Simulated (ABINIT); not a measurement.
# TaN (Fm-3m) in ABINIT: further runs

The runs below take TaN through relaxation of cell and atoms, with PBE.

Everything below comes from runs of ABINIT 10.8.3 (patched build). Logs are shortened: lines on timing, memory, paths and dates and some standing lists are left out, and cuts for length are marked. The log counts tension as positive stress, the text compression.

**1. The crystal as given**

It takes space group Fm-3m (No. 225, cubic). The conventional cell has a = 4.358 Å, b = 4.358 Å, c = 4.358 Å, α = 90.00°, β = 90.00°, γ = 90.00°. Around Ta (site symmetry m-3m) lie 6 N at 2.18 Å. Around N (site symmetry m-3m) lie 6 Ta at 2.18 Å.

**2. Relaxation of cell and atoms, PBE**

File run.abi:

```
# Pseudopotentials
pp_dirpath "./"
pseudos "Ta.GGA_PBE-JTH.xml, N.GGA_PBE-JTH.xml"

# Structure
acell 3.081573205 3.081573205 3.081573205 Angstrom
rprim
     0.0000000000     0.7071067812     0.7071067812
     0.7071067812     0.0000000000     0.7071067812
     0.7071067812     0.7071067812     0.0000000000
ntypat 2
znucl 73 7
natom 2
typat 1 2
xred
     0.5000000000     0.5000000000     0.5000000000
     0.0000000000     0.0000000000     0.0000000000
chkprim 0
chksymtnons 0
tolsym 1.0e-6

# Plane-wave basis
ecut 707.496042 eV
pawecutdg 48.0
pawxcdev 0

# k points
kptopt 1
ngkpt 10 10 10
nshiftk 1
shiftk 0.0 0.0 0.0

# Exchange and correlation
ixc 11

# Bands and occupations
nband 13
occopt 3
tsmear 0.05 eV

# SCF cycle
nstep 100
tolvrs 1.0e-9

# Output
iomode 3
prtwf 0
prtden 0
prteig 0
prtebands 0

# Relaxation
ionmov 22
ntime 60
tolmxf 0.0005
optcell 2
dilatmx 1.08
ecutsm 0.5
```

Potentials or basis: JTH PAW PBE v2.0.

On the command line:

```bash
abinit run.abi > log 2>&1
```

run.abo:

```text
.Version 10.8.3 of ABINIT
 Symmetries : space group Fm -3 m (#225); Bravais cF (face-center cubic)
================================================================================
 Values of the parameters that define the memory need of the present run
     intxc =       0    ionmov =      22      iscf =      17    lmnmax =      18
     lnmax =       6     mgfft =      30  mpssoang =       3    mqgrid =    3001
     natom =       2  nloc_mem =       2    nspden =       1   nspinor =       1
    nsppol =       1      nsym =      48    n1xccc =       1    ntypat =       2
    occopt =       3   xclevel =       2
       mpw =        1127          nfft =       27000          nkpt =          47
 PAW method is used; the additional fine FFT grid is defined by:
   mgfftf=        40    nfftf =     64000
================================================================================
================================================================================

--------------------------------------------------------------------------------
------------- Echo of variables that govern the present computation ------------
--------------------------------------------------------------------------------
 -outvars: echo values of preprocessed input variables --------
            acell      5.8233293944E+00  5.8233293944E+00  5.8233293944E+00 Bohr
              amu      1.80947900E+02  1.40067400E+01
          chkprim           0
      chksymtnons           0
          dilatmx      1.08000000E+00
             ecut      2.60000000E+01 Hartree
           ecutsm      5.00000000E-01 Hartree
           ionmov          22
              ixc          11
         kptrlatt       10    0    0      0   10    0      0    0   10
          kptrlen      5.82332939E+01
            natom           2
            nband          13
            ngfft          30      30      30
          ngfftdg          40      40      40
             nkpt          47
            nstep         100
             nsym          48
            ntime          60
           ntypat           2
           occopt           3
          optcell           2
        pawecutdg      4.80000000E+01 Hartree
         pawxcdev           0
           prtden           0
        prtebands           0
           prteig           0
            prtwf           0
            rprim      0.0000000000E+00  7.0710678120E-01  7.0710678120E-01
                       7.0710678120E-01  0.0000000000E+00  7.0710678120E-01
                       7.0710678120E-01  7.0710678120E-01  0.0000000000E+00
          spgroup         225
           tolmxf      5.00000000E-04
           tolsym      1.00000000E-06
           tolvrs      1.00000000E-09
           tsmear      1.83746611E-03 Hartree
            typat      1  2
           useylm           1
           xangst      2.1790013100E+00  2.1790013100E+00  2.1790013100E+00
                       0.0000000000E+00  0.0000000000E+00  0.0000000000E+00
            xcart      4.1177157039E+00  4.1177157039E+00  4.1177157039E+00
                       0.0000000000E+00  0.0000000000E+00  0.0000000000E+00
             xred      5.0000000000E-01  5.0000000000E-01  5.0000000000E-01
                       0.0000000000E+00  0.0000000000E+00  0.0000000000E+00
            znucl       73.00000    7.00000

================================================================================

 chkinp: Checking input parameters for consistency.

================================================================================
== DATASET  1 ==================================================================

--- !DatasetInfo
iteration_state: {dtset: 1, }
dimensions: {natom: 2, nkpt: 47, mband: 13, nsppol: 1, nspinor: 1, nspden: 1, mpw: 1127, }
cutoff_energies: {ecut:  26.0, pawecutdg:  48.0, }
electrons: {nelect:   1.80000000E+01, charge:   0.00000000E+00, occopt:   3.00000000E+00, tsmear:   1.83746611E-03, }
meta: {optdriver: 0, ionmov: 22, optcell: 2, iscf: 17, paral_kgb: 0, }
...

 Exchange-correlation functional for the present dataset will be:
  GGA: Perdew-Burke-Ernzerhof functional - ixc=11
  J.P.Perdew, K.Burke, M.Ernzerhof, PRL 77, 3865 (1996)

 Real(R)+Recip(G) space primitive vectors, cartesian coordinates (Bohr,Bohr^-1):
 R(1)=  0.0000000  4.1177157  4.1177157  G(1)= -0.1214265  0.1214265  0.1214265
 R(2)=  4.1177157  0.0000000  4.1177157  G(2)=  0.1214265 -0.1214265  0.1214265
 R(3)=  4.1177157  4.1177157  0.0000000  G(3)=  0.1214265  0.1214265 -0.1214265
 Unit cell volume ucvol=  1.3963654E+02 bohr^3
 Angles (23,13,12)=  6.00000000E+01  6.00000000E+01  6.00000000E+01 degrees

 Coarse grid specifications (used for wave-functions):
[... 227 lines left out ...]
  4.17848805398546E+00  4.17848805398546E+00  0.00000000000000E+00
 Unitary Cell Volume (ucvol) [Bohr^3]=  1.45910817372218E+02
 Angles (23,13,12)= [degrees]
  6.00000000000000E+01  6.00000000000000E+01  6.00000000000000E+01
 Lengths [Bohr]
  5.90927447616020E+00  5.90927447616020E+00  5.90927447616020E+00
 Stress tensor in cartesian coordinates (strten) [Ha/bohr^3]
  4.40892575892804E-05  0.00000000000000E+00  0.00000000000000E+00
  0.00000000000000E+00  4.40892575892665E-05  0.00000000000000E+00
  0.00000000000000E+00  0.00000000000000E+00  4.40892575892804E-05
 Total energy (etotal) [Ha]= -6.90633900738617E+01

 Difference of energy with previous step (new-old):
           Absolute (Ha)=-1.33565E-03
           Relative     =-1.93397E-05

--- Iteration: ( 3/60) Internal Cycle: (1/1)
--------------------------------------------------------------------------------

---SELF-CONSISTENT-FIELD CONVERGENCE--------------------------------------------
[... 74 lines left out ...]
 Real space primitive translations (rprimd) [bohr]
  0.00000000000000E+00  4.17328424023212E+00  4.17328424023212E+00
  4.17328424023212E+00  0.00000000000000E+00  4.17328424023212E+00
  4.17328424023212E+00  4.17328424023212E+00  0.00000000000000E+00
 Unitary Cell Volume (ucvol) [Bohr^3]=  1.45366351892255E+02
 Angles (23,13,12)= [degrees]
  6.00000000000000E+01  6.00000000000000E+01  6.00000000000000E+01
 Lengths [Bohr]
  5.90191517217416E+00  5.90191517217416E+00  5.90191517217416E+00
 Stress tensor in cartesian coordinates (strten) [Ha/bohr^3]
  2.45086563475938E-06  0.00000000000000E+00  0.00000000000000E+00
  0.00000000000000E+00  2.45086563475938E-06  0.00000000000000E+00
  0.00000000000000E+00  0.00000000000000E+00  2.45086563477326E-06
 Total energy (etotal) [Ha]= -6.90634027884727E+01

 Difference of energy with previous step (new-old):
           Absolute (Ha)=-1.27146E-05
           Relative     =-1.84101E-07

 At Broyd/MD step   3, gradients are converged :
  max grad (force/stress) = 2.4509E-04 < tolmxf= 5.0000E-04 ha/bohr (free atoms)

================================================================================

 ----iterations are completed or convergence reached----

 Mean square residual over all n,k,spin=   26.372E-09; max=  13.762E-06
 reduced coordinates (array xred) for    2 atoms
       0.500000000000      0.500000000000      0.500000000000
       0.000000000000      0.000000000000      0.000000000000
 rms dE/dt=  0.0000E+00; max dE/dt=  0.0000E+00; dE/dt below (all hartree)
    1       0.000000000000      0.000000000000      0.000000000000
    2       0.000000000000      0.000000000000      0.000000000000

 cartesian coordinates (angstrom) at end:
    1      2.20840691305327     2.20840691305327     2.20840691305327
    2      0.00000000000000     0.00000000000000     0.00000000000000

 cartesian forces (hartree/bohr) at end:
    1     -0.00000000000000    -0.00000000000000    -0.00000000000000
    2     -0.00000000000000    -0.00000000000000    -0.00000000000000
 frms,max,avg= 0.0000000E+00 0.0000000E+00   0.000E+00  0.000E+00  0.000E+00 h/b

 cartesian forces (eV/Angstrom) at end:
    1     -0.00000000000000    -0.00000000000000    -0.00000000000000
    2     -0.00000000000000    -0.00000000000000    -0.00000000000000
 frms,max,avg= 0.0000000E+00 0.0000000E+00   0.000E+00  0.000E+00  0.000E+00 e/A
 length scales=  5.901915172174  5.901915172174  5.901915172174 bohr
              =  3.123159007678  3.123159007678  3.123159007678 angstroms
 Fermi (or HOMO) energy (hartree) =   0.22701   Average Vxc (hartree)=  -0.48986
 Eigenvalues (hartree) for nkpt=  47  k points:
 kpt#   1, nband= 13, wtk=  0.00100, kpt=  0.0000  0.0000  0.0000 (reduced coord)
  -2.33170   -1.09001   -1.09001   -1.09001   -0.46252    0.08693    0.08693    0.08693
   0.14987    0.14987    0.14987    0.22832    0.22832
      occupation numbers for kpt#   1
   2.00000    2.00000    2.00000    2.00000    2.00000    2.00000    2.00000    2.00000
   2.00000    2.00000    2.00000    0.65891    0.65891
 prteigrs : prtvol=0 or 1, do not print more k-points.

--- !EnergyTerms
iteration_state     : {dtset: 1, itime: 3, icycle: 1, }
comment             : Components of total free energy in Hartree
kinetic             :  1.20394474684341E+01
hartree             :  8.09907205687090E+00
xc                  : -1.09218457399806E+01
Ewald energy        : -6.17696074633351E+01
psp_core            :  9.90630659487005E+00
local_psp           : -1.13447477845214E+01
PAW spherical_terms : -1.50718151484006E+01
internal            : -6.90631900160628E+01
'-kT*entropy'       : -2.15094115796027E-04
total_energy        : -6.90634051101786E+01
total_energy_eV     : -1.87931099191573E+03
...

--- !EnergyTermsDC
iteration_state     : {dtset: 1, itime: 3, icycle: 1, }
comment             : '"Double-counting" decomposition of free energy'
band_energy         : -1.19171798133699E+01
Ewald energy        : -6.17696074633351E+01
psp_core            :  9.90630659487005E+00
xc_dc               : -1.17399624275555E+01
PAW spherical_terms :  6.45725541503362E+00
internal            : -6.90631876943569E+01
'-kT*entropy'       : -2.15094115796027E-04
total_energy_dc     : -6.90634027884727E+01
total_energy_dc_eV  : -1.87931092873889E+03
...

--- !EnergyTermsWithPAWCore
iteration_state     : {dtset: 1, itime: 3, icycle: 1, }
comment             : 'Components of total free energy, including PAW core contributions'
Total energy        : -1.56597399214163E+04
Total energy DC     : -1.56597399190946E+04
Total energy (eV)   : -4.26123231513267E+05
Total energy DC (eV): -4.26123231450090E+05
...

 Cartesian components of stress tensor (hartree/bohr^3)
  sigma(1 1)=  2.45086563E-06  sigma(3 2)=  0.00000000E+00
  sigma(2 2)=  2.45086563E-06  sigma(3 1)=  0.00000000E+00
  sigma(3 3)=  2.45086563E-06  sigma(2 1)=  0.00000000E+00

-Cartesian components of stress tensor (GPa)         [Pressure= -7.2107E-02 GPa]
- sigma(1 1)=  7.21069565E-02  sigma(3 2)=  0.00000000E+00
- sigma(2 2)=  7.21069565E-02  sigma(3 1)=  0.00000000E+00
- sigma(3 3)=  7.21069565E-02  sigma(2 1)=  0.00000000E+00

== END DATASET(S) ==============================================================
================================================================================

 -outvars: echo values of variables after computation  --------
            acell      5.9019151722E+00  5.9019151722E+00  5.9019151722E+00 Bohr
           etotal     -6.9063402788E+01
            fcart     -0.0000000000E+00 -0.0000000000E+00 -0.0000000000E+00
                      -0.0000000000E+00 -0.0000000000E+00 -0.0000000000E+00
            rprim      0.0000000000E+00  7.0710678119E-01  7.0710678119E-01
                       7.0710678119E-01  0.0000000000E+00  7.0710678119E-01
                       7.0710678119E-01  7.0710678119E-01  0.0000000000E+00
           strten      2.4508656348E-06  2.4508656348E-06  2.4508656348E-06
                       0.0000000000E+00  0.0000000000E+00  0.0000000000E+00
           xangst      2.2084069131E+00  2.2084069131E+00  2.2084069131E+00
                       0.0000000000E+00  0.0000000000E+00  0.0000000000E+00
             xred      5.0000000000E-01  5.0000000000E-01  5.0000000000E-01
                       0.0000000000E+00  0.0000000000E+00  0.0000000000E+00
 Calculation completed.
```

Run time: 1.7 min. Hardware: 1 thread of Intel Xeon Platinum 8259CL at 2.50GHz (Skylake/Cascade Lake), shared host; peak memory 0.13 GiB.

What came out:

- Free energy: -1879.3109 eV
- Relaxed volume: 10.77 Å³/atom
- Relaxed cell: a = 3.123 Å, b = 3.123 Å, c = 3.123 Å, α = 60.00°, β = 60.00°, γ = 60.00°
- Space group after relaxing (to 0.05 Å): Fm-3m (No. 225)
- Energy gained by relaxing: 18.3 meV/atom
- Ionic steps: 3
- Pressure after relaxing: -0.1 GPa
- Band gap on the k mesh: none (metal or under the smearing width)
- Valence electrons inside the program's atomic spheres: Ta 10.70; N 2.54

Step by step:
```csv
step,energy change (eV),largest force (eV/Å),pressure (GPa),volume (Å³)
1,0.0000,0.0000,14.47,20.69
2,-0.0363,0.0000,-1.30,21.62
3,-0.0367,0.0000,-0.07,21.54
```

Final structure:
```xyz
2
Lattice="0.0000 2.2084 2.2084 2.2084 0.0000 2.2084 2.2084 2.2084 0.0000" Properties=species:S:1:pos:R:3 pbc="T T T"
Ta    2.2084    2.2084    2.2084
N     0.0000    0.0000    0.0000
```

Levels at points of the mesh, in eV from the Fermi level:
| k point | band 5 | band 6 | band 7 | band 8 | band 9 | band 10 | band 11 | band 12 | band 13 |
| --- | --- | --- | --- | --- | --- | --- | --- | --- | --- |
| (0.00, 0.00, 0.00) | -18.76 | -3.81 | -3.81 | -3.81 | -2.10 | -2.10 | -2.10 | 0.04 | 0.04 |
| (0.50, 0.00, 0.00) | -15.85 | -10.29 | -7.50 | -7.50 | 1.84 | 1.84 | 1.93 | 3.73 | 7.38 |
| (0.50, 0.50, 0.00) | -17.52 | -6.65 | -5.41 | -4.63 | -4.63 | 2.05 | 3.45 | 3.45 | 4.37 |

[end of part 1 of 2]
